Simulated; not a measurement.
Crystal: GaAgS2.

```
Ag Ga S
1.0
     4.06645   -4.06711    0.00000
     4.06645    4.06711    0.00000
    -4.05923    0.00000    5.19723
Ag Ga S
2 2 4
Direct
  0.11817 0.87225 0.50604
  0.87225 0.11817 0.00604
  0.61873 0.36928 0.50627
  0.36928 0.61873 0.00627
  0.70398 0.99457 0.25486
  0.49608 0.28294 0.75784
  0.99457 0.70398 0.75486
  0.28294 0.49608 0.25784
```

The cell comes from a database or a generator and needn't be the stable form of this composition.

- Program: an electronic-structure code
- Task: relaxation of cell and atoms
- Functional: PBE
- Potentials or basis: PseudoDojo standard (LDA files)
- Cutoff: 1170 eV
- Density cutoff: 4680 eV
- k mesh: 5 × 5 × 5
- Occupations: fermi-dirac, width 0.025 eV
- Spin: no spin polarisation

At the start: volume 21.49 Å³/atom.

**Question.** Where does the relaxation end?

**Answer.** It ends after 6 steps and the volume is 22.05 Å³/atom (+2.6 %); space group I-42d (No. 122, to 0.05 Å).

The path:
| step | energy change (eV) | largest force (eV/Å) | volume (Å³) |
| --- | --- | --- | --- |
| 1 | 0.0000 | 0.1809 | 171.91 |
| 2 | -0.0270 | 0.0908 | 175.23 |
| 3 | -0.0306 | 0.0136 | 176.44 |
| 4 | -0.0307 | 0.0172 | 176.43 |
| 5 | -0.0308 | 0.0063 | 176.39 |
| 6 | -0.0314 | 0.0063 | 176.39 |

Final structure:
```
CELL_PARAMETERS angstrom
4.07809 -4.07804 -0.00185
4.07809 4.07804 -0.00185
-4.07321 0.00000 5.30496
ATOMIC_POSITIONS crystal
Ag 0.11910 0.87039 0.50623
Ag 0.87039 0.11910 0.00623
Ga 0.61931 0.36949 0.50626
Ga 0.36949 0.61931 0.00626
S 0.70769 0.99449 0.25602
S 0.49473 0.28081 0.75649
S 0.99449 0.70769 0.75602
S 0.28081 0.49473 0.25649
```

Caveat: the plane-wave basis is chosen anew once the cell has moved, so the energies of steps on either side of that aren't comparable; the potentials were made for another functional, which shifts forces and pressure.

Timing: the PBE cell relaxation behind this (8 atoms in its input) took 3.1 min on 4 threads of Arm Neoverse V1, with a peak memory of 1.7 GiB. Command: `dft run input.yaml --threads 4 --pin off --max-ram 10240MiB --backend cpu --events-out ev --progress --plain --runs-dir out`. The host was shared, and the program was a development build.
